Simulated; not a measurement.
## TlI: energy along a strain

TlI, Cmcm, a = 4.582 Å, b = 12.920 Å, c = 5.251 Å (as given, not relaxed at this level: 0.6 GPa, forces to 0.05 eV/Å). The structure is a COD entry; whether it is the stable form wasn't checked. The program: r2SCAN, PAW, 500 eV, Γ-centred 6×6×4 mesh on 4 atoms, Gaussian smearing 0.05 eV; no spin polarisation. Cell vectors (Å): 2.291 -6.460 0.000; 2.291 6.460 0.000; 0.000 0.000 5.251. The cell is strained by x per cent times the pattern (0 0 0 0 1 0) in the order xx yy zz yz xz xy (engineering shears), with fractional coordinates held. y is the free energy over the start, V0 = 38.857 Å³/atom. Symmetry makes y even in x. Points with a strain past 8.5 % were computed too (2) and aren't used here.

```tsv
x (%)	y (meV/atom)
-5.00	6.32
0.00	0.00
1.25	0.39
2.50	1.57
3.75	3.54
6.25	9.92
7.50	?
```

Fit y = c2 x² + c4 x⁴ to the other rows, get the stiffness along the pattern, and predict the missing energy.

Least squares on the rows shown. y = 0.2506 x² + 8.595×10⁻⁵ x⁴. The clamped-ion stiffness p·C·p = 2 × 2.506 eV × 160.2 / 38.857 Å³ = 21 GPa, which is C55 in these axes (second derivative at the start, which stands under stress). At x = 7.50 the fit asked for gives 14.37 meV/atom. The run gave 14.37 meV/atom, the same to the digits shown.

Spin–orbit coupling is left out, which can shift energies with elements as heavy as these.

Cost: 9 of the runs behind this (r2SCAN single point; inputs of 4 atoms) needed 26 to 34 s of wall time each (median 27 s), on one thread of Arm Neoverse V2. Launch command: `dft run input.yaml --threads 1 --pin off --max-ram 2560MiB --backend cpu --events-out ev --progress --plain --runs-dir out`. The hosts were shared, and the program was a development build.
